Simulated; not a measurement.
Here is an input file for SrSb2O6, space group P-31m. Write the same calculation for the Python package.

```yaml
crystal:
  lattice:
    - [5.2724, 0.0, 0.0]
    - [-2.6362, 4.566032, 0.0]
    - [0.0, 0.0, 5.3659]
  atoms:
    - { symbol: Sr, position: [0.0, 0.0, 0.0] }
    - { symbol: Sb, position: [0.3333333333333, 0.6666666666667, 0.5] }
    - { symbol: Sb, position: [0.6666666666667, 0.3333333333333, 0.5] }
    - { symbol: O, position: [0.3798, 0.0, 0.3035] }
    - { symbol: O, position: [1.087807032357e-17, 0.3798, 0.3035] }
    - { symbol: O, position: [0.6202, 0.6202, 0.3035] }
    - { symbol: O, position: [1.343676199967e-17, 0.6202, 0.6965] }
    - { symbol: O, position: [0.6202, 0.0, 0.6965] }
    - { symbol: O, position: [0.3798, 0.3798, 0.6965] }
basis:
  ecutwfc: 420.0
kpoints:
  mp_grid: { grid: [4, 4, 3] }
hamiltonian:
  xc: pbe
scf:
  occupations: { method: fixed }
output:
  write_density: true
  write_potential: true
  volumetric_format: npy
  elf: true
  stress: true
```

On the command line:
```console
$ dft run input.yaml --threads 1 --pin off --max-ram 3072MiB --backend cpu --events-out ev --progress --plain --runs-dir out
Engine: dft, x86_64-unknown-linux-gnu
Pseudopotentials: kind: paw
Pseudopotential: Sr, paw, valence charge 10, recommended cutoff 420 eV (normal), Sr.paw
Pseudopotential: Sb, paw, valence charge 15, recommended cutoff 420 eV (normal), Sb.paw
Pseudopotential: O, paw, valence charge 6, recommended cutoff 420 eV (normal), O.paw
Functional definition: PBE
  parameter kappa = 0.804
  parameter beta = 0.06672455060314922
  exchange = pbe_x(kappa = kappa, mu = beta*pi^2/3)
  correlation = pbe_c(beta = beta)
Crystal: 9 atoms, lattice volume = 129.178 Å³
Basis set: ecut = 420 eV, 2519 PW (Γ)
Bands: 47, of which v1, the nominal top of the filled ones, is band 38 counted from 1 (37 counted from 0)
Symmetry: 12 space group operations
Space group: P-31m (ITA 162), of the structure as read, at distance tolerance 5.1e-5 Å
k-points: 9 of 48
Non-local potential: Sr, projectors of the file, l = 0: 3, l = 1: 2, l = 2: 2
Non-local potential: Sb, projectors of the file, l = 0: 2, l = 1: 2, l = 2: 2, l = 3: 2
Non-local potential: O, projectors of the file, l = 0: 2, l = 1: 2, l = 2: 1
PAW form: soft (Blöchl's): semilocal exchange-correlation on the pseudo side does not see the compensation charge
PAW one-centre angular grid: Sr, 110 points (default); XC on 64 Gauss nodes
PAW one-centre angular grid: Sb, 590 points (default); XC on 64 Gauss nodes
PAW one-centre angular grid: O, 110 points (default); XC on 64 Gauss nodes
Initial density: superposition of atomic densities (neutral atoms: chi_scale 0, normalization atom), corrected by the library's trained network
Initial wavefunctions: pseudopotential atomic-orbital guess
Functional: x = pbe(κ = 0.804, μ = 0.2195149727645171), c = pbe(β = 0.06672455060314922)
SCF iter   1: F=—  HF=-19919.221520 eV  |F-HF|=—  |Δ(HF+E_count)|=         —  Δρ=1.26e-3  dr2=8.14e-4  ethr=1.77e-3  ⟨swp⟩=4.9  Hψ=1753  notcnv=0  defer=58
preconditioner: auto → Resta (q_TF=auto, 2.497 Å⁻¹)  ε∞=2.9  [insulator: Δε(μ)=3.393 eV  Ē_g=20.603 eV  n_scr=28 (ndim 8)  ℏωp=28.1 eV  f_vac=0.127  ε∞_Penn≈2.9]
SCF iter   2: F=—  HF=-19919.225316 eV  |F-HF|=—  |Δ(HF+E_count)|=   3.80e-3  Δρ=6.28e-4  dr2=1.45e-4  ethr=1.07e-6  ⟨swp⟩=3.0  Hψ=1015  notcnv=0  defer=63
SCF iter   3: F=—  HF=-19919.225882 eV  |F-HF|=—  |Δ(HF+E_count)|=   5.66e-4  Δρ=3.09e-4  dr2=3.48e-5  ethr=1.90e-7  ⟨swp⟩=2.0  Hψ=566  notcnv=0  defer=61
SCF iter   4: F=—  HF=-19919.226067 eV  |F-HF|=—  |Δ(HF+E_count)|=   1.85e-4  Δρ=3.21e-5  dr2=1.11e-6  ethr=4.58e-8  ⟨swp⟩=2.0  Hψ=648  notcnv=0  defer=61
SCF iter   5: F=—  HF=-19919.226068 eV  |F-HF|=—  |Δ(HF+E_count)|=   7.94e-7  Δρ=1.63e-5  dr2=2.65e-7  ethr=1.46e-9  ⟨swp⟩=2.0  Hψ=633  notcnv=0  defer=61
SCF iter   6: F=-19919.226068 eV  HF=-19919.226068 eV  |F-HF|=3.95e-8  |Δ(HF+E_count)|=   1.67e-7  Δρ=4.56e-6  dr2=2.86e-8  ethr=1.32e-10  ⟨swp⟩=22.3  Hψ=4012  notcnv=0
SCF 1 converged in 6 iterations: F = -19919.226068 eV  dr2 = 2.86e-8
  greatest PAW one-centre occupation: 0.998 electrons in one spin orbital (limit 2), on the Sb atom at site 2 (counted from 0), in its partial waves of l = 2
SCF converged after 6 iterations
Free energy (F): -19919.226068 eV
Harris-Foulkes:  -19919.226068 eV  (|F-HF|=3.95e-8)
Internal energy: -19919.226068 eV  (E = F + TS)
E sigma→0 (E₀):  -19919.226068 eV
Fermi energy:    6.590602 eV
--- Per-component energies (eV) ---
  E_band       = -490.618306
  E_kinetic    = 1730.789109
  E_local      = -7258.315957  (includes V_loc(G=0)·N_el)
  E_nonlocal   = 1237.181737
  E_hartree    = 3003.161775
  E_xc         = -896.319560
  E_vxc        = -924.801575  (∫ρ·V_xc dr)
  E_paw        = -12817.240498  (= ΣΔE_a)
  E_vpaw       = -1281.803539  (= ΣTr[D̂ρ^β])
  E_aug_tail   = 0.014825  (compensation charges beyond the density's cutoff)
  E_ewald      = -4918.497498
  E_smearing   = -0.000000  (= −TS)
  E_closure    = -0.000000  (closes the sum)
  Σ components = -19919.226068   (vs F -19919.226068, Δ=0.00e0)
--- Stress (GPa, compression-positive) ---
       11.955454      -0.000000      -0.000000
       -0.000000      11.955454       0.000000
       -0.000000       0.000000      14.195012
  P = ⅓ Tr σ = 12.7020 GPa (127.020 kbar)
--- Band table (eV; the first three rows and the last of 9) ---
  k-point 0: bands = ["-25.1736", "-21.2927", "-21.2927", "-21.2134", "-21.2134", "-21.0537", "-20.9939", "-20.9939", "-20.9550", "-20.9550", "-20.9427", "-12.6646", "-10.3084", "-10.2980", "-10.2980", "-9.1429", "-9.1429", "-7.0366", "-7.0366", "-7.0142", "-2.5861", "1.1269", "1.7093", "2.2675", "2.2675", "2.7752", "2.7752", "4.9263", "5.3034", "5.3034", "5.6915", "5.7872", "5.7872", "6.0599", "6.1675", "6.1675", "6.3549", "6.3549", "9.9814", "13.4087", "14.2166", "14.7355", "14.7871", "14.7871", "15.6780", "16.4491", "16.4491"]
  k-point 1: bands = ["-25.1733", "-21.2928", "-21.2928", "-21.2134", "-21.2134", "-21.0536", "-20.9939", "-20.9939", "-20.9550", "-20.9550", "-20.9427", "-12.6820", "-10.3229", "-10.3229", "-10.2450", "-9.0503", "-9.0503", "-7.1383", "-7.1383", "-7.1223", "-2.5611", "1.4626", "1.6303", "2.4825", "2.4825", "2.6757", "2.6757", "5.1169", "5.3988", "5.4647", "5.4647", "5.5684", "5.6388", "5.6388", "6.1139", "6.1139", "6.3163", "6.3163", "10.6819", "13.6776", "13.7056", "14.6068", "14.6736", "14.6736", "16.4022", "16.9016", "16.9016"]
  k-point 2: bands = ["-25.1732", "-21.3383", "-21.3200", "-21.1812", "-21.1660", "-21.0527", "-21.0186", "-21.0112", "-20.9491", "-20.9334", "-20.9324", "-12.4441", "-10.7693", "-10.4798", "-10.0887", "-9.1700", "-9.0050", "-7.1123", "-7.0946", "-7.0081", "-2.0271", "0.8278", "1.6360", "2.3846", "2.4912", "2.7604", "3.3463", "4.5182", "4.8912", "5.2917", "5.4020", "5.6152", "5.8349", "5.8909", "6.0191", "6.2858", "6.3923", "6.4889", "10.9655", "13.1279", "14.5687", "14.6189", "14.7526", "14.7882", "15.4577", "16.2949", "16.5298"]
  k-point 8: bands = ["-25.1726", "-21.3907", "-21.2892", "-21.2111", "-21.1001", "-21.0595", "-21.0316", "-21.0278", "-20.9464", "-20.9381", "-20.9054", "-12.0275", "-11.2958", "-10.5923", "-9.8542", "-9.4874", "-8.9939", "-7.0883", "-7.0604", "-6.9480", "-1.1736", "0.1263", "1.7395", "2.1648", "2.7409", "2.9356", "3.6576", "3.9192", "4.4820", "5.3933", "5.5038", "5.6088", "5.8173", "6.1094", "6.1242", "6.3027", "6.3875", "6.4121", "12.0810", "12.9990", "14.2166", "14.3020", "14.8109", "15.0064", "15.0748", "15.7711", "16.6588"]
```

The script, `srsb2o6_scf.py`:
```python
"""Single point of SrSb2O6."""

from pathlib import Path
import json
import warnings

import dft as az
from ase import Atoms
import numpy as np

warnings.simplefilter("ignore", az.DeckWarning)

atoms = Atoms(
    ["Sr", "Sb", "Sb", "O", "O", "O", "O", "O", "O"],
    scaled_positions=[
        [0.0, 0.0, 0.0],
        [1 / 3, 2 / 3, 0.5],
        [2 / 3, 1 / 3, 0.5],
        [0.3798, 0.0, 0.3035],
        [0.0, 0.3798, 0.3035],
        [0.6202, 0.6202, 0.3035],
        [0.0, 0.6202, 0.6965],
        [0.6202, 0.0, 0.6965],
        [0.3798, 0.3798, 0.6965],
    ],
    cell=[
        [5.2724, 0.0, 0.0],
        [-2.6362, 4.566032, 0.0],
        [0.0, 0.0, 5.3659],
    ],
    pbc=True,
)
srsb2o6 = az.Crystal.from_ase(atoms)

# the calculation
model = (
    srsb2o6.calculation()
    .functional("PBE")
    .basis(420)
    .kpoints(4, 4, 3)
    .occupations("Fixed")
    .density()
    .stress()
    .potential()
    .electron_localization_function()
    .output_files(volumetric_format="npy")
)
session = model.session()
planned = session.plan(threads=1)
result = planned.execute()
r = result.report

n_atoms = len(r["lattice"]["sites"])
print("F =", round(r["free_energy_ev"], 4), "eV for", n_atoms, "atoms")
print("E(sigma -> 0) =", round(r["energy_sigma0_ev"], 4), "eV, TS =", round(r["entropy_ts_ev"], 5), "eV")
print("closed by", r["closed_by"], "after", r["n_iterations"], "iterations")

rho = result.density()
total = sum(ch.density_e_per_ang3 for ch in rho.channels[:2]) if len(rho.channels) < 3 else rho.channels[0].density_e_per_ang3
print("grid", rho.dims, "electrons", round(float(total.mean() * rho.cell_volume_ang3), 4))
print(f"density range {total.min():.4f} to {total.max():.4f} e/A^3")
print(np.array2string(total[:: max(rho.dims[0] // 8, 1), :: max(rho.dims[1] // 8, 1), 0], precision=3, suppress_small=True))

# the stress is positive in compression
sigma = r["stress_gpa"]
voigt = [sigma[0][0], sigma[1][1], sigma[2][2], sigma[1][2], sigma[0][2], sigma[0][1]]
print("stress xx yy zz yz xz xy (GPa):", " ".join(f"{s:.3f}" for s in voigt))
print("P =", round(10 * float(np.mean(voigt[:3])), 2), "kbar")

folder = Path(result.write_results("fields"))
for name in sorted(p.name for p in folder.glob("*.npy")):
    field = np.load(folder / name)
    print(f"{name:16s} {str(field.shape):16s} min {field.min():10.4f}  mean {field.mean():10.4f}  max {field.max():10.4f}")

keep = ["free_energy_ev", "energy_sigma0_ev", "fermi_energy_ev", "n_iterations", "converged", "magnetization_mub", "n_kpoints"]
with open("srsb2o6.json", "w") as handle:
    json.dump({key: r[key] for key in keep}, handle, indent=1)
```

`python srsb2o6_scf.py` gives:
```text
F = -19919.2261 eV for 9 atoms
E(sigma -> 0) = -19919.2261 eV, TS = 0.0 eV
closed by deck_thresholds after 6 iterations
grid (36, 36, 36) electrons 76.0
density range 0.0077 to 23.5648 e/A^3
[[1.044 2.441 0.23  0.031 0.025 0.025 0.031 0.23  2.441]
 [2.441 2.441 0.513 0.042 0.021 0.02  0.021 0.042 0.513]
 [0.23  0.513 0.23  0.042 0.015 0.011 0.011 0.015 0.042]
 [0.031 0.042 0.042 0.031 0.021 0.011 0.008 0.011 0.021]
 [0.025 0.021 0.015 0.021 0.025 0.02  0.011 0.011 0.02 ]
 [0.025 0.02  0.011 0.011 0.02  0.025 0.021 0.015 0.021]
 [0.031 0.021 0.011 0.008 0.011 0.021 0.031 0.042 0.042]
 [0.23  0.042 0.015 0.011 0.011 0.015 0.042 0.23  0.513]
 [2.441 0.513 0.042 0.021 0.02  0.021 0.042 0.513 2.441]]
stress xx yy zz yz xz xy (GPa): 11.955 11.955 14.195 0.000 -0.000 -0.000
P = 127.02 kbar
elf.npy          (36, 36, 36)     min     0.0000  mean     0.2879  max     0.8722
rho.npy          (36, 36, 36)     min     0.0077  mean     0.5883  max    23.5648
v_es.npy         (36, 36, 36)     min  -175.0704  mean     4.3117  max    14.0312
v_tot.npy        (36, 36, 36)     min  -208.7591  mean    -5.5194  max    11.0560
```

What to keep in mind:
- Total energies depend on the potentials; only differences at equal settings carry meaning. A total without «per atom» is that of the cell as typed.
- The fields are valence quantities on the plane-wave grid; their values near the nuclei depend on the potentials.
- At these settings the cell as given stands under about 13 GPa, so it isn't at this functional's equilibrium volume.
- The starting cell is as deposited in a crystallographic database; the results hold for this polymorph, which needn't be the stable one.
- Cost: roughly 7 core-seconds.

(Lines on the test bed's own set-up are left out of the output.)
